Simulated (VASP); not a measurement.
Set up this calculation in VASP 6.6.1, as the native input.

```
Task                   : single point
Functional             : PBEsol
Potentials or basis    : VASP PAW PBE potentials, release 64 (Li_sv, C)
Cutoff                 : 520 eV
k mesh                 : 8 × 8 × 8
Occupations            : gaussian, width 0.02 eV
Spin                   : no spin polarisation
Dipole correction      : no
Further INCAR settings : ALGO = Normal; EDIFF = 1e-06; NBANDS = 15
```

The structure of LiC lies in POSCAR:

```
LiC
1.0
   -1.7870997593      2.4024732294      2.6530119691
    1.7870997593     -2.4024732294      2.6530119691
    1.7870997593      2.4024732294     -2.6530119691
Li C
2 2
Direct
    0.7385590321      0.2385590321      0.5000000000
    0.2614409679      0.7614409679      0.5000000000
    0.8692384319      0.0000000000      0.8692384319
    0.1307615681      0.0000000000      0.1307615681
```

The cell comes from a database or a generator and needn't be the stable form of this composition.

One way to write it, as run:

INCAR

```
PREC = Accurate
ENCUT = 520
EDIFF = 1E-6
ISMEAR = 0
SIGMA = 0.02
LREAL = False
LASPH = True
NELM = 100
ALGO = Normal
ISIF = 2
LWAVE = False
LCHARG = True
GGA = PS
LELF = True
LVHAR = True
NBANDS = 15
```

KPOINTS

```
regular mesh
0
Gamma
  8 8 8
```

Potentials or basis: VASP PAW PBE potentials, release 64 (Li_sv, C).

Launch:

```sh
$ cat potpaw_PBE.64/Li_sv/POTCAR potpaw_PBE.64/C/POTCAR > POTCAR
$ mpirun -np 1 vasp_std > vasp.out
```

Results of the run:

```yaml
Largest_force: 0.159 eV/Å
Band_gap_on_the_k_mesh: 3.16 eV, indirect (least direct gap 3.44 eV)
```

Caveat: the standard files for N, O and F lose accuracy on very short bonds; the PAW data sets were made with another functional, which shifts forces and pressure a little.

Run time: 71 s on 1 thread of Intel(R) Xeon(R) Platinum 8259CL CPU @ 2.50GHz (Skylake/Cascade Lake), on a shared host, peak memory 0.19 GiB.
